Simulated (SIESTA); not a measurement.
SiO2:

```
Si O
1.0
     5.06109    0.00000    0.00000
    -2.53054    4.38303    0.00000
     0.00000    0.00000    5.54050
Si O
3 6
Direct
  0.50000 0.00000 0.00000
  0.50000 0.50000 0.33333
  0.00000 0.50000 0.66667
  0.41726 0.20863 0.16667
  0.20863 0.41726 0.50000
  0.79137 0.20863 0.83333
  0.58274 0.79137 0.16667
  0.79137 0.58274 0.50000
  0.20863 0.79137 0.83333
```

The cell comes from a database or a generator and needn't be the stable form of this composition.

```yaml
Program: SIESTA 5.4.2
Task: relaxation of cell and atoms
Functional: PBE
Potentials_or_basis: PseudoDojo 0.4 standard (PBE files)
Basis: DZP (energy shift 0.003 Ry)
Grid_cutoff: 800 Ry
Energy_shift: 0.003 Ry
k_mesh: 5 × 5 × 4
Occupations: fermi-dirac, width 0.05 eV
Spin: no spin polarisation
```

At the start: pressure 7.3 GPa; volume 13.66 Å³/atom.

Question: How do energy, volume and symmetry change on relaxing?

Answer: Over 6 steps the energy falls by 16.5 meV/atom and the volume is 14.06 Å³/atom (+3.0 %); space group P6_222 (No. 180, to 0.05 Å).

Step by step:
```tsv
step	energy change (eV)	largest force (eV/Å)	pressure (GPa)	volume (Å³)
1	0.0000	0.5902	7.29	122.90
2	-0.0426	0.4855	6.23	123.27
3	-0.1419	0.0463	1.13	125.18
4	-0.1425	0.0485	1.04	125.26
5	-0.1483	0.0258	-0.11	126.53
6	-0.1484	0.0062	-0.04	126.58
```

Final structure:
```yaml
crystal:
  lattice:
    - [5.11048, 0.00002, 0.00000]
    - [-2.55522, 4.42582, 0.00000]
    - [0.00000, 0.00000, 5.59639]
  atoms:
    - { symbol: Si, position: [0.50000, 0.00000, 0.00000] }
    - { symbol: Si, position: [0.50000, 0.50000, 0.33333] }
    - { symbol: Si, position: [0.00000, 0.50000, 0.66667] }
    - { symbol: O, position: [0.40841, 0.20420, 0.16667] }
    - { symbol: O, position: [0.20420, 0.40841, 0.50000] }
    - { symbol: O, position: [0.79580, 0.20420, 0.83333] }
    - { symbol: O, position: [0.59159, 0.79580, 0.16667] }
    - { symbol: O, position: [0.79580, 0.59159, 0.50000] }
    - { symbol: O, position: [0.20420, 0.79580, 0.83333] }
```

Caveat: the basis of atomic orbitals isn't converged, which shifts pressures, moduli and gaps.

Timing: the PBE cell relaxation behind this (9 atoms in its input) took 5.4 min of wall time on one thread of Intel Xeon 6975P-C (Granite Rapids). The host was shared with other jobs, which can slow a run.
